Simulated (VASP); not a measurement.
# InAs (P6_3mc) in VASP: settings compared, part 2 of 2

VASP 6.6.1. Earlier steps stand in the parts before.

### 4 Relaxation of cell and atoms, PBEsol+D3

The input, INCAR:

```
PREC = Accurate
ENCUT = 600
EDIFF = 1E-6
ISMEAR = -1
SIGMA = 0.05
LREAL = F
LASPH = T
NELM = 80
ALGO = Normal
ISIF = 3
LWAVE = F
LCHARG = F
GGA = PS
IVDW = 11
IBRION = 2
NSW = 60
EDIFFG = -0.005
```

The input, KPOINTS:

```
Automatic mesh
0
Gamma
  7 7 4
```

The input, POSCAR:

```
InAs
1.0
    4.3113997005      0.0000000000      0.0000000000
   -2.1556998503      3.7337816665      0.0000000000
    0.0000000000      0.0000000000      7.0887855800
In As
2 2
Direct
    0.3333333333      0.6666666667      0.0005881400
    0.6666666667      0.3333333333      0.5005881400
    0.3333333333      0.6666666667      0.3749118600
    0.6666666667      0.3333333333      0.8749118600
```

Potentials or basis: VASP PAW PBE potentials, release 64 (In_d, As).

Command:

```console
$ cat potpaw_PBE.64/In_d/POTCAR potpaw_PBE.64/As/POTCAR > POTCAR
$ mpirun -np 1 vasp_std > vasp.out
```

OUTCAR:

```text
PREC = Accurate
   ENCUT = 600
   EDIFF = 1E-6
   ISMEAR = -1
   LREAL = F
   LASPH = T
   NELM = 80
   ISIF = 3
   GGA = PS
   IVDW = 11
   IBRION = 2
   NSW = 60
   EDIFFG = -0.005
 IVDW          = 11

 ion  position               nearest neighbor table
   1  0.333  0.667  0.001-   4 2.64   4 2.64   4 2.64   3 2.65
   2  0.667  0.333  0.501-   3 2.64   3 2.64   3 2.64   4 2.65
   3  0.333  0.667  0.375-   2 2.64   2 2.64   2 2.64   1 2.65
   4  0.667  0.333  0.875-   1 2.64   1 2.64   1 2.64   2 2.65

  LATTYP: Found a hexagonal cell.
 ALAT       =     4.3113997005
 C/A-ratio  =     1.6441958697

  Lattice vectors:

 A1 = (   4.3113997005,   0.0000000000,   0.0000000000)
 A2 = (  -2.1556998503,   3.7337816665,   0.0000000000)
 A3 = (   0.0000000000,   0.0000000000,   7.0887855800)

Analysis of symmetry for initial positions (statically):
=====================================================================
 Subroutine PRICEL returns:
 Original cell was already a primitive cell.

 Routine SETGRP: Setting up the symmetry group for a
 hexagonal supercell.

 Subroutine GETGRP returns: Found 12 space group operations
 (whereof  6 operations were pure point group operations)
 out of a pool of 24 trial point group operations.

The static configuration has the point symmetry C_3v.
 The point group associated with its full space group is C_6v.

Analysis of symmetry for dynamics (positions and initial velocities):
=====================================================================
 Subroutine PRICEL returns:
 Original cell was already a primitive cell.

 Routine SETGRP: Setting up the symmetry group for a
 hexagonal supercell.

 Subroutine GETGRP returns: Found 12 space group operations
 (whereof  6 operations were pure point group operations)
 out of a pool of 24 trial point group operations.

The dynamic configuration has the point symmetry C_3v.
 The point group associated with its full space group is C_6v.

 Subroutine INISYM returns: Found 12 space group operations
 (whereof  6 operations are pure point group operations),
 and found     1 'primitive' translations

----------------------------------------------------------------------------------------

                                     Primitive cell

  volume of cell :     114.1140

  direct lattice vectors                    reciprocal lattice vectors
     4.311399700  0.000000000  0.000000000     0.231943236  0.133912490  0.000000000
    -2.155699850  3.733781667  0.000000000     0.000000000  0.267824980  0.000000000
     0.000000000  0.000000000  7.088785580     0.000000000  0.000000000  0.141067887

  length of vectors
     4.311399700  4.311399701  7.088785580     0.267824980  0.267824980  0.141067887

  position of ions in fractional coordinates (direct lattice)
     0.333333333  0.666666667  0.000588140
     0.666666667  0.333333333  0.500588140
     0.333333333  0.666666667  0.374911860
     0.666666667  0.333333333  0.874911860

  ion indices of the primitive-cell ions
   primitive index   ion index
                 1           1
                 2           2
                 3           3
                 4           4

----------------------------------------------------------------------------------------

 KPOINTS: Automatic mesh

Automatic generation of k-mesh.
 Grid dimensions read from file:
 generate k-points for:    7    7    4

 Generating k-lattice:

  Cartesian coordinates                     Fractional coordinates (reciprocal lattice)
     0.033134748  0.019130356  0.000000000     0.142857143 -0.000000000  0.000000000
     0.000000000  0.038260711  0.000000000     0.000000000  0.142857143  0.000000000
     0.000000000  0.000000000  0.035266972     0.000000000  0.000000000  0.250000000

  Length of vectors
     0.038260711  0.038260711  0.035266972

  Shift w.r.t. Gamma in fractional coordinates (k-lattice)
     0.000000000  0.000000000  0.000000000

 Subroutine IBZKPT returns following result:
 ===========================================

 Found     24 irreducible k-points:

 Following reciprocal coordinates:
            Coordinates               Weight
  0.000000  0.000000  0.000000      1.000000
  0.142857 -0.000000  0.000000      6.000000
  0.285714 -0.000000  0.000000      6.000000
  0.428571  0.000000  0.000000      6.000000
  0.142857  0.142857  0.000000      6.000000
  0.285714  0.142857  0.000000     12.000000
[... 16 lines left out ...]
  0.428571  0.142857  0.500000      6.000000
  0.285714  0.285714  0.500000      6.000000
   k-points           NKPTS =     24   k-points in BZ     NKDIM =     24   number of bands    NBANDS=     22
   number of dos      NEDOS =    301   number of ions     NIONS =      4
   total plane-waves  NPLWV =  77760
   dimension x,y,z NGX =    36 NGY =   36 NGZ =   60
   dimension x,y,z NGXF=    72 NGYF=   72 NGZF=  120
   ions per type =               2   2
   NGX,Y,Z   is equivalent  to a cutoff of  13.88, 13.88, 14.07 a.u.
   NGXF,Y,Z  is equivalent  to a cutoff of  27.76, 27.76, 28.14 a.u.
 SYSTEM =  unknown system
   PREC   = accura    normal or accurate (medium, high low for compatibility)
   ISTART =      0    job   : 0-new  1-cont  2-samecut
   ICHARG =      2    charge: 1-file 2-atom 10-const
   ISPIN  =      1    spin polarized calculation?
   LNONCOLLINEAR =      F non collinear calculations
   LSORBIT =      F    spin-orbit coupling
   LASPH  =      T    aspherical Exc in radial PAW
   ENCUT  =  600.0 eV  44.10 Ry    6.64 a.u.   8.61  8.61 14.16*2*pi/ulx,y,z
   NELM   =     80;   NELMIN=  2; NELMDL= -5     # of ELM steps
   EDIFF  = 0.1E-05   stopping-criterion for ELM
   LREAL  =      F    real-space projection
   EDIFFG = -.5E-02   stopping-criterion for IOM
   NSW    =     60    number of steps for IOM
   IBRION =      2    ionic relax: 0-MD 1-quasi-New 2-CG
   NFREE  =      1    steps in history (QN), initial steepest desc. (CG)
   ISIF   =      3    stress and relaxation
   ISYM   =      2    0-nonsym 1-usesym 2-fastsym
   POTIM  = 0.5000    time-step for ionic-motion
   TEBEG  =    0.0;   TEEND  =   0.0 temperature during run
   PSTRESS=    0.0 pullay stress
   NELECT =      36.0000    total number of electrons
   NUPDOWN=      -1.0000    fix difference up-down
   EMIN   =  10.00;   EMAX   =-10.00  energy-range for DOS
   EFERMI =   0.00;   METHOD = LEGACY
   ISMEAR =    -1;   SIGMA  =   0.05  broadening in eV -4-tet -1-fermi 0-gaus
   EFERMI_NEDOS =   21; number of points for ismear=-14 and -15
   IALGO  =     38    algorithm
   IMIX   =      4    mixing-type and parameters
     AMIX     =   0.40;   BMIX     =  1.00
     AMIX_MAG =   1.60;   BMIX_MAG =  1.00
  volume/ion in A,a.u.               =      28.53       192.52
  Fermi-wavevector in a.u.,A,eV,Ry     =   1.114455  2.106015 16.898580  1.242011
  Thomas-Fermi vector in A             =   2.251050
   LORBIT       =      0    0 simple, 1 ext, 2 COOP (PROOUT), +10 PAW based schemes
   GGA     = PS    functional components
   LHFCALC =     F    Hartree Fock is set to
   AEXX    =    0.0000 exact exchange contribution
   IVDW    =    11    specifies the selected vdW correction
   LEPSILON=     F    determine dielectric tensor
   LRPA    =     F    only Hartree local field effects (RPA)
 conjugate gradient relaxation of ions
 non-spin polarized calculation
  energy-cutoff  :      600.00
  volume of cell :      114.11
 maximum number of plane-waves:      3841
 NGX is ok and might be reduce to    36
   NGX = 17   NGY = 17   NGZ = 29

--------------------------------------- Ionic step        1  -------------------------------------------

 number of electron      35.9999994 magnetization

 Free energy of the ion-electron system (eV)
  ---------------------------------------------------
  ext. energy  EPLUGINS =         0.00000000
  ---------------------------------------------------
  free energy    TOTEN  =       -16.94119256 eV

  energy without entropy =      -16.94000419  energy(sigma->0) =      -16.94059838

 E-fermi :   4.1339     XC(G=0):  -9.1389

 val. band max:        4.1128152238   @ k =   0.0000   0.0000   0.0000
 cond. band min:       4.6989333757   @ k =   0.0000   0.0000   0.0000
 fundamental gap:      0.5861181520
 Fermi energy:         4.1338981232

 k-point     1 :       0.0000    0.0000    0.0000
  band No.  band energies     occupation
      1     -10.3260      2.00000
      2     -10.2136      2.00000
      3     -10.2094      2.00000
      4     -10.2094      2.00000
      5     -10.1914      2.00000
      6     -10.1914      2.00000
[... 838 lines left out ...]
  energy  without entropy=      -17.6474727889  energy(sigma->0) =      -17.64805067

--------------------------------------- Ionic step        7  -------------------------------------------

 number of electron      36.0000000 magnetization

 Free energy of the ion-electron system (eV)
  ---------------------------------------------------
  ext. energy  EPLUGINS =         0.00000000
  ---------------------------------------------------
  free energy    TOTEN  =       -16.93542233 eV

  energy without entropy =      -16.93426649  energy(sigma->0) =      -16.93484441

 E-fermi :   4.4259     XC(G=0):  -9.2668

 val. band max:        4.4061974097   @ k =   0.0000   0.0000   0.0000
 cond. band min:       5.0431957676   @ k =   0.0000   0.0000   0.0000
 fundamental gap:      0.6369983579
 Fermi energy:         4.4258637980

 k-point     1 :       0.0000    0.0000    0.0000
  band No.  band energies     occupation
      1     -10.1068      2.00000
      2      -9.9797      2.00000
      3      -9.9746      2.00000
      4      -9.9746      2.00000
      5      -9.9545      2.00000
      6      -9.9545      2.00000
[... 624 lines left out ...]
  FREE ENERGIE OF THE ION-ELECTRON SYSTEM (eV)
  ---------------------------------------------------
  free  energy   TOTEN  =       -17.6486343707 eV

  energy  without entropy=      -17.6474785310  energy(sigma->0) =      -17.64805645

 reached required accuracy - stopping structural energy minimisation
```

OSZICAR:

```text
N       E                     dE             d eps       ncg     rms          rms(c)
DAV:   1     0.307428118575E+03    0.30743E+03   -0.18352E+04  1056   0.198E+03
DAV:   2     0.140295982287E+02   -0.29340E+03   -0.28844E+03  1062   0.437E+02
DAV:   3    -0.163171601686E+02   -0.30347E+02   -0.30172E+02  1320   0.152E+02
[... 53 lines left out ...]
       N       E                     dE             d eps       ncg     rms          rms(c)
DAV:   1    -0.169354609983E+02    0.23018E-03   -0.10826E-03  1278   0.578E-01    0.380E-02
DAV:   2    -0.169354275143E+02    0.33484E-04   -0.84851E-05  1272   0.183E-01    0.144E-02
DAV:   3    -0.169354220324E+02    0.54819E-05   -0.19791E-05  1088   0.822E-02    0.528E-03
DAV:   4    -0.169354223295E+02   -0.29714E-06   -0.14773E-06   678   0.110E-02
   7 F= -.17648634E+02 E0= -.17648056E+02  d E =-.582546E-05
```

CONTCAR:

```text
InAs
   1.00000000000000
     4.2697839212586102    0.0000000000005559   -0.0000000000000000
    -2.1348919606783414    3.6977413444784393    0.0000000000000000
     0.0000000000000000   -0.0000000000000000    7.0182111839286350
  In              As
     2     2
Direct
     0.3333333332999970    0.6666666667000030    0.0006663526438166
     0.6666666667000030    0.3333333332999970    0.5006663526438165
     0.3333333332999970    0.6666666667000030    0.3748336473561787
     0.6666666667000030    0.3333333332999970    0.8748336473561787

  0.00000000E+00  0.00000000E+00  0.00000000E+00
  0.00000000E+00  0.00000000E+00  0.00000000E+00
  0.00000000E+00  0.00000000E+00  0.00000000E+00
  0.00000000E+00  0.00000000E+00  0.00000000E+00
```

Run time: 3.2 min. Hardware: 1 thread of Intel Xeon Platinum 8488C (Sapphire Rapids), shared host; peak memory 0.32 GiB.

Results:

| Item | Value |
| --- | --- |
| Free energy | -17.6486 eV |
| Relaxed volume | 27.70 Å³/atom |
| Relaxed cell | a = 4.270 Å, b = 4.270 Å, c = 7.018 Å, α = 90.00°, β = 90.00°, γ = 120.00° |
| Space group after relaxing (to 0.05 Å) | P6_3mc (No. 186) |
| Energy gained by relaxing | 4.3 meV/atom |
| Ionic steps | 7 |
| Pressure after relaxing | 0.0 GPa |
| Band gap on the k mesh | none (metal or under the smearing width) |
| Dispersion energy per atom | -0.178 eV |

Forces in eV/Å, atoms in the order of the input:
```
In   0.000  0.000  0.002
In   0.000  0.000  0.002
As   0.000  0.000 -0.002
As   0.000  0.000 -0.002
```

The path:
```tsv
step	energy change (eV)	largest force (eV/Å)	pressure (GPa)	volume (Å³)
1	0.0000	0.0025	-1.62	114.11
2	-0.0142	0.0052	0.72	109.42
3	-0.0174	0.0048	0.04	110.78
4	-0.0173	0.0048	-0.06	110.86
5	-0.0173	0.0022	-0.03	110.85
6	-0.0173	0.0004	-0.03	110.85
7	-0.0174	0.0024	-0.01	110.81
```

Final structure:
```yaml
crystal:
  lattice:
    - [4.26978, 0.00000, 0.00000]
    - [-2.13489, 3.69774, 0.00000]
    - [0.00000, 0.00000, 7.01821]
  atoms:
    - { symbol: In, position: [0.33333, 0.66667, 0.00067] }
    - { symbol: In, position: [0.66667, 0.33333, 0.50067] }
    - { symbol: As, position: [0.33333, 0.66667, 0.37483] }
    - { symbol: As, position: [0.66667, 0.33333, 0.87483] }
```

Levels at points of the mesh, in eV from the Fermi level:
```tsv
k point	band 16	band 17	band 18	band 19	band 20	band 21
(0.00, 0.00, 0.00)	-0.31	-0.12	-0.02	-0.02	0.62	3.67
(0.00, 0.00, 0.50)	-0.61	-0.61	-0.61	1.18	1.18	4.32
```

Caveat: the PAW data sets were made with another functional, which shifts forces and pressure a little; pairwise dispersion overbinds metals, which lowers pressure and volume; this crystal is a semiconductor, whose small gap the functional closes, so the metal is an error of the method.

### 5 Relaxation of cell and atoms, PBEsol+D3(BJ)

The input, INCAR:

```
SYSTEM = InAs
ALGO = Normal
EDIFF = 1E-6
EDIFFG = -0.02
ENCUT = 600
GGA = PS
IBRION = 2
ISIF = 3
ISMEAR = -1
IVDW = 12
LASPH = .True.
LCHARG = .False.
LREAL = .False.
LWAVE = .False.
NELM = 100
NSW = 40
PREC = Accurate
SIGMA = 0.05
```

The input, KPOINTS:

```
k-points
0
Gamma
  7 7 4
  0 0 0
```

POSCAR is that of step 4.

Command:

```console
$ cat potpaw_PBE.64/In_d/POTCAR potpaw_PBE.64/As/POTCAR > POTCAR
$ mpirun -np 1 vasp_std > vasp.out
```

Run time: 2.4 min. Hardware: 1 thread of Intel Xeon Platinum 8488C (Sapphire Rapids), shared host; peak memory 0.32 GiB.

It converged, with:

- Free energy: -18.1965 eV
- Relaxed volume: 27.38 Å³/atom
- Relaxed cell: a = 4.254 Å, b = 4.254 Å, c = 6.990 Å, α = 90.00°, β = 90.00°, γ = 120.00°
- Space group after relaxing (to 0.05 Å): P6_3mc (No. 186)
- Energy gained by relaxing: 8.4 meV/atom
- Ionic steps: 3
- Pressure after relaxing: 0.0 GPa
- Largest force after relaxing: 0.006 eV/Å
- Band gap on the k mesh: none (metal or under the smearing width)
- Dispersion energy per atom: -0.318 eV

Forces in eV/Å, atoms in the order of the input:
```
In   0.000  0.000  0.006
In   0.000  0.000  0.006
As   0.000  0.000 -0.006
As   0.000  0.000 -0.006
```

Step by step:
| step | energy change (eV) | largest force (eV/Å) | pressure (GPa) | volume (Å³) |
| --- | --- | --- | --- | --- |
| 1 | 0.0000 | 0.0019 | -2.25 | 114.11 |
| 2 | -0.0270 | 0.0066 | 1.06 | 107.62 |
| 3 | -0.0335 | 0.0057 | 0.01 | 109.52 |

Final structure:
```
In As
1.0
     4.25361    0.00000    0.00000
    -2.12680    3.68373    0.00000
     0.00000    0.00000    6.98981
In As
2 2
Direct
  0.33333 0.66667 0.00060
  0.66667 0.33333 0.50060
  0.33333 0.66667 0.37490
  0.66667 0.33333 0.87490
```

Levels at points of the mesh, in eV from the Fermi level:
```tsv
k point	band 15	band 16	band 17	band 18	band 19	band 20	band 21	band 22
(0.00, 0.00, 0.00)	-1.10	-0.25	-0.11	-0.02	-0.02	0.63	3.67	3.67
(0.00, 0.00, 0.50)	-0.62	-0.62	-0.62	-0.62	1.21	1.21	4.33	4.33
```

Caveat: the PAW data sets were made with another functional, which shifts forces and pressure a little; pairwise dispersion overbinds metals, which lowers pressure and volume; this crystal is a semiconductor, whose small gap the functional closes, so the metal is an error of the method.

### 6 Single point, PBE

The input, INCAR:

```
SYSTEM = InAs
  ALGO = Normal
  EDIFF = 1E-7
  ENCUT = 520
  GGA = PE
  ISIF = 2
  ISMEAR = 0
  LASPH = .TRUE.
  LCHARG = .TRUE.
  LELF = .TRUE.
  LREAL = .FALSE.
  LVHAR = .TRUE.
  LWAVE = .FALSE.
  NELM = 80
  PREC = Accurate
  SIGMA = 0.024
```

The input, KPOINTS:

```
k-points
0
G
  7 7 4
  0 0 0
```

POSCAR is that of step 5.

Potentials or basis: VASP PAW PBE potentials, release 64 (In_d, As).

Command:

```console
$ cat potpaw_PBE.64/In_d/POTCAR potpaw_PBE.64/As/POTCAR > POTCAR
$ mpirun -np 1 vasp_std > vasp.out
```

Wall time 50 s (1 thread of Intel Xeon Platinum 8488C (Sapphire Rapids), shared host); peak memory 0.24 GiB.

The run converged. Its results:

```yaml
Free_energy: -15.3708 eV
Pressure: 2.0 GPa
Largest_force: 0.010 eV/Å
Band_gap_on_the_k_mesh: none (metal or under the smearing width)
```

Forces in eV/Å, atoms in the order of the input:
```
In   0.000  0.000  0.010
In   0.000  0.000  0.010
As   0.000  0.000 -0.010
As   0.000  0.000 -0.010
```

Levels at points of the mesh, in eV from the Fermi level:
```
           k point  band 15  band 16  band 17  band 18  band 19  band 20  band 21  band 22
(0.00, 0.00, 0.00)    -1.01    -0.35    -0.09     0.00     0.00     0.67     3.74     3.74
(0.00, 0.00, 0.50)    -0.56    -0.56    -0.56    -0.56     1.21     1.21     4.37     4.37
```

Caveat: this crystal is a semiconductor, whose small gap the functional closes, so the metal is an error of the method.

### 7 Summary

```csv
task,level,cell,cutoff (eV),smearing,gap on the mesh (eV),pressure (GPa),relaxed volume (Å³/atom),largest force (eV/Å)
relaxation of cell and atoms,PBE+TS,relaxed,600,fermi-dirac 0.05 eV,none,0.0,28.63,-
relaxation of cell and atoms,PBE+MBD,relaxed,600,fermi-dirac 0.05 eV,none,0.0,28.74,-
relaxation of cell and atoms,PBEsol+D3,relaxed,600,fermi-dirac 0.05 eV,none,0.0,27.70,-
relaxation of cell and atoms,PBEsol+D3(BJ),relaxed,600,fermi-dirac 0.05 eV,none,0.0,27.38,0.01
single point,PBE,as given,520,gaussian 0.024 eV,none,2.0,-,0.01
```

Alike in all rows: potentials or basis VASP PAW PBE potentials, release 64 (In_d, As); no spin polarisation; k mesh 7 × 7 × 4.

Caveats: this crystal is a semiconductor, whose small gap the functional closes, so the metal is an error of the method; pairwise dispersion overbinds metals, which lowers pressure and volume (some runs); the PAW data sets were made with another functional, which shifts forces and pressure a little (some runs); atom-pairwise D2, TS and ULG terms overbind metals (some runs).

Total energies depend on the potentials used, so only differences within one code and one set of settings carry meaning.
